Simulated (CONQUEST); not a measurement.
Crystal: TiSeS.

```
CELL_PARAMETERS angstrom
3.48827 0.00000 0.00000
0.00000 6.04186 0.00000
0.00000 0.00000 6.18189
ATOMIC_POSITIONS crystal
Se 0.00000 0.33333 0.75679
Se 0.50000 0.83333 0.75679
Ti 0.00000 0.66667 0.01402
Ti 0.50000 0.16667 0.01402
S 0.00000 0.00000 0.22919
S 0.50000 0.50000 0.22919
```

The cell comes from a database or a generator and needn't be the stable form of this composition.

```yaml
Program: CONQUEST 1.3
Task: single point
Functional: PBE
Potentials_or_basis: PseudoDojo NC PBE, DZP, grid cutoff 150 Ha
k_mesh: 8 × 5 × 5
Occupations: fermi-dirac, width 0.05 eV
Spin: no spin polarisation
```

On this cell: pressure 1.5 GPa; largest force 0.501 eV/Å; band gap on the k mesh none (metal or under the smearing width).

The same run follows on a disturbed copy (atoms moved at random, drawn with an rms of 0.05 Å):

```xyz
6
Lattice="3.4883 0.0000 0.0000 0.0000 6.0419 0.0000 0.0000 0.0000 6.1819" Properties=species:S:1:pos:R:3 pbc="T T T"
Se    1.7027    5.0363    4.6737
Se    3.4469    2.0154    4.6737
Ti    1.7242    0.9822    0.0404
Ti    3.4684    4.0032    0.0404
S     0.0608    0.0418    1.4151
S     1.8049    3.0627    1.4151
```

Question: What does the disturbed cell give?

Answer: The energy (extrapolated to zero smearing) moves by +15.6 meV/atom; pressure 1.7 GPa; largest force 0.827 eV/Å; band gap on the k mesh none (metal or under the smearing width).

Forces on the atoms (eV/Å):
```
Se   0.262  0.075 -0.781
Se   0.262  0.075 -0.781
Ti   0.157  0.166  0.689
Ti   0.157  0.166  0.689
S   -0.415 -0.223  0.095
S   -0.415 -0.223  0.095
```

Stress tensor (GPa, compression positive):
```
 1.27  0.51 -2.24
 0.51  0.70 -0.90
-2.24 -0.90  3.27
```

Caveats: the box holds several primitive cells, so bands are folded and the points are those of the box's own zone; the basis of atomic orbitals isn't converged, which shifts pressures, moduli and gaps; this functional lacks dispersion, which binds the layers, so the pressure and a relaxed spacing across them are unreliable (some runs).

Time and hardware: two timed runs behind this (PBE single point) took 2.1 min of wall time each, on one thread of Intel Xeon Platinum 8488C (Sapphire Rapids). Launch command: `Conquest`. The hosts were shared, so the times are rough.
